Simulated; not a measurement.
SnAs:

```
Sn As
1.0
     0.00000    2.84050    2.84050
     2.84050    0.00000    2.84050
     2.84050    2.84050    0.00000
Sn As
1 1
Direct
  0.00000 0.00000 0.00000
  0.50000 0.50000 0.50000
```

Base run:

| Property | Result |
| --- | --- |
| Program | unnamed code |
| Functional | PBEsol |
| Potentials or basis | all-electron LAPW, scalar-relativistic |
| Cutoff | 228 eV |
| Density cutoff | 911 eV |
| Basis error allowed | 0.001 eV/atom |
| k mesh | 8 × 8 × 8 |
| Occupations | fermi-dirac, width 0.05 eV |
| Spin | no spin polarisation |

Its results: pressure 1.4 GPa.

The run is repeated on the same cell with these changes: functional from PBEsol to BLYP. What comes out?

Pressure 10.2 GPa.

BLYP binds less tightly than PBEsol, so the same cell stands under more pressure.

Not every run made on this cell is shown here.

Wall times with 2 atoms in the input: PBEsol single point, 8.4 s; BLYP band structure, 14 s. They ran on one thread of Arm Neoverse V1. Each time covers all that its run computed. The hosts were shared with other jobs. The program was a development build.
